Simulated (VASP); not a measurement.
Input of a VASP 6.6.1 run:

File INCAR:

```
SYSTEM = AgO
PREC = Accurate ; ENCUT = 520
EDIFF = 1E-6 ; ISMEAR = -1
SIGMA = 0.02 ; LREAL = .False.
LASPH = .True. ; NELM = 100
ALGO = Normal ; ISIF = 2
LWAVE = .False. ; LCHARG = .False.
GGA = PE ; NBANDS = 16
```

KPOINTS

```
Automatic mesh
0
Gamma
  9 9 9
  0 0 0
```

Contents of POSCAR:

```
AgO
1.0
    0.0000000000      2.5224077047      2.5224077047
    2.5224077047      0.0000000000      2.5224077047
    2.5224077047      2.5224077047      0.0000000000
Ag O
1 1
Direct
    0.0000000000      0.0000000000      0.0000000000
    0.2500000000      0.2500000000      0.2500000000
```

Potentials or basis: VASP PAW PBE potentials, release 64 (Ag, O).

Run with:

```sh
$ cat potpaw_PBE.64/Ag/POTCAR potpaw_PBE.64/O/POTCAR > POTCAR
$ mpirun -np 1 vasp_std > vasp.out
```

(1) Estimate the pressure.

(2) Predict the band gap on the k mesh.

Results:

(1) -0.1 GPa.

(2) none (metal or under the smearing width).

Caveat: an odd number of electrons without spin polarisation forces a metal; a magnetic or distorted state may lie lower.

The PBE single point behind this (2 atoms in its input) took 8.8 s of wall time on one MPI rank of Intel Xeon 6975P-C (Granite Rapids). The host was shared with other jobs, which can slow a run.
